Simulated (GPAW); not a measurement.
# BeTe (F-43m) in GPAW: a series of runs, part 2 of 2

GPAW 26.7.0.

## Step 5: Relaxation of cell and atoms, LDA

Input file run.py:

```python
from ase.filters import FrechetCellFilter
from ase.io import read, write
from ase.optimize import FIRE
from gpaw import GPAW, PW

atoms = read('POSCAR')

calc = GPAW(mode=PW(800),
            xc='LDA',
            kpts={'size': (8, 8, 8), 'gamma': True},
            occupations={'name': 'fermi-dirac', 'width': 0.05},
            nbands=11,
            convergence={'density': 1e-05, 'forces': 0.0001},
            maxiter=150,
            txt='gpaw.txt')
atoms.calc = calc
opt = FIRE(FrechetCellFilter(atoms), trajectory='relax.traj', logfile='-')
done = opt.run(fmax=0.01, steps=100)
calc.write('gs.gpw')
write('result.traj', atoms)
print('Converged:', done)
print('Cell:', atoms.cell.cellpar().round(4))
print('Volume:', round(atoms.get_volume(), 4))
print(atoms.get_scaled_positions().round(5))
```

Input file POSCAR:

```
BeTe
1.0
    0.0000000000      2.7700000000      2.7700000000
    2.7700000000      0.0000000000      2.7700000000
    2.7700000000      2.7700000000      0.0000000000
Te Be
1 1
Direct
    0.7500000000      0.7500000000      0.7500000000
    0.0000000000      0.0000000000      0.0000000000
```

Potentials or basis: the program's PAW data sets (release 1.2.1) made for this functional, pw.

Command:

```sh
OMP_NUM_THREADS=1 python run.py
```

gpaw.txt:

```text
__  _  _
 | _ |_)|_||  |
 |__||  | ||/\| - 26.7.0

Input parameters:
  mode=PW(ecut=800.0),
  convergence={'density': 1e-05, 'forces': 0.0001},
  kpts=MonkhorstPack(size=(8, 8, 8), gamma=True),
  maxiter=150,
  nbands=11,
  occupations=Occupations(name='fermi-dirac', width=0.05),
  xc=XC(name='LDA')

Diagonalizing LCAO Hamiltonian
Converting LCAO to pw mode

                    Te

       Be

Atoms  # Å, Bohr magnetons
|   | symbol |        x |        y |        z |    initial magnetic moments |
|---|--------|----------|----------|----------|-----------------------------|
| 0 |     Te | 4.155000 | 4.155000 | 4.155000 | ( 0.0000,  0.0000,  0.0000) |
| 1 |     Be | 0.000000 | 0.000000 | 0.000000 | ( 0.0000,  0.0000,  0.0000) |

Unit cell  # Å
| periodic |        x |        y |        z |  lengths |    angles |
|----------|----------|----------|----------|----------|-----------|
|      yes | 0.000000 | 2.770000 | 2.770000 | 3.917372 | 60.000000 |
|      yes | 2.770000 | 0.000000 | 2.770000 | 3.917372 | 60.000000 |
|      yes | 2.770000 | 2.770000 | 0.000000 | 3.917372 | 60.000000 |

Number of symmetries: 24
Symmetry operations  # r_c * U_cc + t_c -> r_c
|    | kind |            matrix            |
|----|------|------------------------------|
|  0 |  E   |  1, 0, 0,  0, 1, 0,  0, 0, 1 |
[... 734 lines left out ...]
|  4 |  C3  |  1,-1, 0,  0,-1, 1,  0,-1, 0 |
|  5 |  σ   |  1,-1, 0,  0,-1, 0,  0,-1, 1 |
|  6 |  σ   |  0, 1, 0,  1, 0, 0,  0, 0, 1 |
|  7 |  C3  |  0, 1, 0,  0, 0, 1,  1, 0, 0 |
|  8 |  C2  |  0, 1,-1,  1, 0,-1,  0, 0,-1 |
[... 198 lines left out ...]
Stress tensor  # eV/Ang^3
|         x |         y |         z |
|-----------|-----------|-----------|
| -0.001046 | -0.000000 | -0.000000 |
| -0.000000 | -0.001046 |  0.000000 |
| -0.000000 |  0.000000 | -0.001046 |

Forces  # eV/Ang
|       x |        y |       z |
|---------|----------|---------|
| 0.00000 |  0.00000 | 0.00000 |  # Te   0
| 0.00000 | -0.00000 | 0.00000 |  # Be   1

Interpolating wave functions to new cell

                    Te

       Be

Atoms  # Å, Bohr magnetons
|   | symbol |        x |        y |        z |    initial magnetic moments |
|---|--------|----------|----------|----------|-----------------------------|
| 0 |     Te | 4.167521 | 4.167521 | 4.167521 | ( 0.0000,  0.0000,  0.0000) |
| 1 |     Be | 0.000000 | 0.000000 | 0.000000 | ( 0.0000,  0.0000,  0.0000) |

Unit cell  # Å
| periodic |         x |        y |         z |  lengths |    angles |
|----------|-----------|----------|-----------|----------|-----------|
|      yes | -0.000000 | 2.778347 |  2.778347 | 3.929177 | 60.000000 |
|      yes |  2.778347 | 0.000000 |  2.778347 | 3.929177 | 60.000000 |
|      yes |  2.778347 | 2.778347 | -0.000000 | 3.929177 | 60.000000 |

Number of symmetries: 24
Symmetry operations  # r_c * U_cc + t_c -> r_c
|    | kind |            matrix            |
|----|------|------------------------------|
|  0 |  E   |  1, 0, 0,  0, 1, 0,  0, 0, 1 |
|  1 |  σ   |  1, 0, 0,  0, 0, 1,  0, 1, 0 |
|  2 |  σ   |  1, 0,-1,  0, 1,-1,  0, 0,-1 |
|  3 |  C3  |  1, 0,-1,  0, 0,-1,  0, 1,-1 |
|  4 |  C3  |  1,-1, 0,  0,-1, 1,  0,-1, 0 |
|  5 |  σ   |  1,-1, 0,  0,-1, 0,  0,-1, 1 |
|  6 |  σ   |  0, 1, 0,  1, 0, 0,  0, 0, 1 |
|  7 |  C3  |  0, 1, 0,  0, 0, 1,  1, 0, 0 |
|  8 |  C2  |  0, 1,-1,  1, 0,-1,  0, 0,-1 |
[... 198 lines left out ...]
Stress tensor  # eV/Ang^3
|         x |         y |         z |
|-----------|-----------|-----------|
|  0.000196 | -0.000000 | -0.000000 |
| -0.000000 |  0.000196 | -0.000000 |
| -0.000000 | -0.000000 |  0.000196 |

Forces  # eV/Ang
|        x |        y |        z |
|----------|----------|----------|
|  0.00000 | -0.00000 | -0.00000 |  # Te   0
| -0.00000 |  0.00000 |  0.00000 |  # Be   1

# Writing to gs.gpw (mode='')
```

stdout:

```text
Step          Energy          fmax
FIRE:    0       -8.810132        0.073702
FIRE:    1       -8.810285        0.064092
FIRE:    2       -8.810514        0.046176
FIRE:    3       -8.810706        0.022363
FIRE:    4       -8.810765        0.004194
Converged: True
Cell: [ 3.9292  3.9292  3.9292 60.     60.     60.    ]
Volume: 42.8933
[[0.75 0.75 0.75]
 [0.   0.   0.  ]]
```

Results:

- Free energy: -8.8108 eV
- Relaxed volume: 21.45 Å³/atom
- Relaxed cell: a = 3.929 Å, b = 3.929 Å, c = 3.929 Å, α = 60.00°, β = 60.00°, γ = 60.00°
- Space group after relaxing (to 0.05 Å): F-43m (No. 216)
- Energy gained by relaxing: 0.3 meV/atom
- Ionic steps: 5
- Pressure after relaxing: 0.0 GPa
- Band gap on the k mesh: 1.79 eV, indirect (least direct gap 3.59 eV)

Step by step:
```
step  energy change (eV)  largest force (eV/Å)  pressure (GPa)  volume (Å³)
   1              0.0000                0.0000            0.56        42.51
   2             -0.0002                0.0000            0.48        42.55
   3             -0.0004                0.0000            0.35        42.64
   4             -0.0006                0.0000            0.17        42.76
   5             -0.0006                0.0000           -0.03        42.89
```

Final structure:
```xyz
2
Lattice="0.0000 2.7783 2.7783 2.7783 0.0000 2.7783 2.7783 2.7783 0.0000" Properties=species:S:1:pos:R:3 pbc="T T T"
Te    4.1675    4.1675    4.1675
Be    0.0000    0.0000    0.0000
```

Caveat: the real-space grid changes only in steps as the cell moves; spin-orbit coupling is left out, which moves the levels of the heavy elements.

## Step 6: Overview

| task | level | potentials or basis | cell | smearing | optimizer | fmax | max steps | convergence | gap on the mesh (eV) | pressure (GPa) | relaxed volume (Å³/atom) |
| --- | --- | --- | --- | --- | --- | --- | --- | --- | --- | --- | --- |
| single point | LDA | the program's PAW data sets (release 1.2.1) made for this functional, pw | as given | gaussian 0.02 eV | - | - | - | - | 1.77 | 0.6 | - |
| single point | PBE | GPAW PAW data sets (gpaw-data 1.2.1), pw | as given | gaussian 0.011 eV | - | - | - | - | 1.86 | 4.4 | - |
| relaxation of cell and atoms | PBE | GPAW PAW data sets (gpaw-data 1.2.1), pw | relaxed | fermi-dirac 0.05 eV | BFGS | 0.01 eV/Å | 40 | density=1e-05 forces=0.0001 | 2.03 | 0.0 | 22.75 |
| relaxation of cell and atoms | LDA | the program's PAW data sets (release 1.2.1) made for this functional, pw | relaxed | fermi-dirac 0.05 eV | FIRE | 0.01 eV/Å | 100 | density=1e-05 forces=0.0001 | 1.79 | 0.0 | 21.45 |

Alike in all rows: no spin polarisation; k mesh 8 × 8 × 8; cutoff (eV) 800.

Caveats: spin-orbit coupling is left out, which moves the levels of the heavy elements; the real-space grid changes only in steps as the cell moves (some runs).

Total energies depend on the potentials used, so only differences within one code and one set of settings carry meaning.
